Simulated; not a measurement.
Runs of the program on InP. Symmetry: F-43m, No. 216, cubic system. The conventional cell has a = 5.861 Å, b = 5.861 Å, c = 5.861 Å, α = 90.00°, β = 90.00°, γ = 90.00°. Around In (site symmetry -43m) lie 4 P at 2.54 Å. Around P (site symmetry -43m) lie 4 In at 2.54 Å.

```tsv
level	potentials or basis	cutoff (eV)	basis error allowed	gap on the mesh (eV)	pressure (GPa)
PBEsol	all-electron PAW datasets made for the crystal	240	-	0.61	0.6
PBEsol	all-electron LAPW, scalar-relativistic	245	0.001 eV/atom	0.61	0.6
r2SCAN	all-electron LAPW, scalar-relativistic	245	0.001 eV/atom	1.16	1.7
PBEsol	all-electron LAPW, inner shells corrected to Dirac's equation	245	0.001 eV/atom	0.61	0.6
PBEsol	all-electron LAPW, non-relativistic	245	0.001 eV/atom	(a)	2.1
```

Alike in all rows: task band structure; no spin polarisation; cell as given; k mesh 8 × 8 × 8; smearing fermi-dirac 0.05 eV.

Q: Estimate the missing entries.

A: (a) 1.14.

Caveats: spin-orbit coupling is left out, which moves the levels of the heavy elements; relativity is left out, which matters for the heavier elements (some runs).

A k mesh can miss the band edges, and the runs leave out spin-orbit coupling on In.

The runs don't all hold the same shells in valence.

Wall times with 2 atoms in the input: PBEsol band structure (4 runs), 19 to 21 s each on one thread of Arm Neoverse V1; r2SCAN band structure, 33 s on one thread of Arm Neoverse N1. This isn't a like-for-like benchmark. The hosts were shared, and the program was a development build.
